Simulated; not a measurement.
## Where the states of BeSO₄ lie

```
Be S O
1.0
    -2.24500    2.24500    3.45000
     2.24500   -2.24500    3.45000
     2.24500    2.24500   -3.45000
Be S O
1 1 4
Direct
  0.75000 0.25000 0.50000
  0.00000 0.00000 0.00000
  0.36400 0.00200 0.10600
  0.99800 0.10400 0.36200
  0.89600 0.25800 0.89400
  0.74200 0.63600 0.63800
```

The cell comes from COD entry 1528540, which wasn't checked; take it as a given geometry.

Method: DFT, PBE, all-electron LAPW, scalar-relativistic.

Settings: a Γ-centred 7×7×8 k mesh, Fermi–Dirac smearing of 0.03 eV, basis error target 1 meV/atom, no spin polarisation; this mesh doesn't keep the crystal's whole symmetry, which leaves small spurious terms.

States per eV and cell, averaged over 0.6 eV, from -5.9 to -0.1 eV, with energies (bin centres) from the valence-band top; empty bins are left out. The partial columns, the largest 3 alone, are projections on Löwdin-orthogonalised atomic shells (those that the program's projection atoms carry: the occupied ones and, for some elements, an empty d or f shell; other empty shells have no column), summed over atoms of an element. Weights on diffuse s and p shells depend on that basis and aren't pure angular character.

| E (eV) | total | O 2p | S 3p | O 2s |
| --- | --- | --- | --- | --- |
| -5.7 | 0.66 | 0.42 | 0.11 | 0.10 |
| -3.3 | 4.21 | 3.77 | 0.16 | 0.12 |
| -2.7 | 5.21 | 4.76 | 0.13 | 0.12 |
| -2.1 | 4.16 | 3.84 | 0.09 | 0.07 |
| -1.5 | 3.09 | 2.90 | 0.05 | 0.02 |
| -0.9 | 2.98 | 2.86 | 0.01 | 0.05 |
| -0.3 | 7.02 | 6.91 | 0.01 | 0.03 |

(1) Which of the resolved shells contributes most in the top eV of the valence band?

## Answers

(1) O 2p, with 98 % of all states there; O 2s follows with 1 %.

Cost: the run behind this (6 atoms in its input) took 7.9 min of wall time on 2 threads (processor not recorded). The program was a development build.
